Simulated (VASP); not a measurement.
# Optical spectrum of independent particles: compounds in the rock-salt structure

PBE, spin-orbit coupling, independent-particle dielectric function, VASP 6.6.1. Cutoff, mesh and other numerical settings are chosen for each system.

| System | k mesh | ε at zero frequency, electronic | Direct gap on the mesh (eV) |
|---|---|---|---|
| YN | 12 × 12 × 12 | 16.64 | 0.51 |
| SrO | 8 × 8 × 8 | 3.92 | 3.31 |
| BaO | 10 × 10 × 10 | 4.47 | 1.84 |
| CdS | 8 × 8 × 8 | 9.87 | 1.48 |
| BaS | 8 × 8 × 8 | 5.32 | 2.15 |
| RbCl | 12 × 12 × 12 | 2.58 | 5.00 |
| AgCl | 8 × 8 × 8 | 5.32 | 3.26 |
| MgSe | 10 × 10 × 10 | 7.12 | 2.46 |

Limits: The pull between electron and hole is left out; the onset follows the functional's gap, which semilocal functionals make too small; the meshes are coarse for spectra: peaks stand apart that denser ones merge, and ε at zero frequency can come out too high, most of all with small gaps; not each of these compounds or elements is stable in this structure.

## Input for SrO

INCAR:
```
ALGO = Normal
CSHIFT = 0.1
EDIFF = 1E-7
ENCUT = 460
GGA = PE
GGA_COMPAT = F
ISMEAR = 0
KPAR = 4
LASPH = T
LCHARG = F
LOPTICS = T
LSORBIT = T
LWAVE = T
MAGMOM = 6*0
NBANDS = 48
NEDOS = 2000
PREC = Accurate
SIGMA = 0.02
```

KPOINTS:
```
k-points
0
Gamma
  8 8 8
```

POSCAR:
```
SrO
1.0
    0.0000000000      2.5663000000      2.5663000000
    2.5663000000      0.0000000000      2.5663000000
    2.5663000000      2.5663000000      0.0000000000
Sr O
1 1
Direct
    0.5000000000      0.5000000000      0.5000000000
    0.0000000000      0.0000000000      0.0000000000
```

Commands:
```
cat potpaw_PBE.64/Sr_sv/POTCAR potpaw_PBE.64/O/POTCAR > POTCAR
mpirun -np 4 vasp_ncl > vasp.out
```

Time and hardware: 8 timed runs behind this (inputs of 2 atoms) took 12 to 41 s of wall time each (median 26 s), on 4 MPI ranks of various AMD EPYC and Intel Xeon processors. The hosts were shared with other jobs.
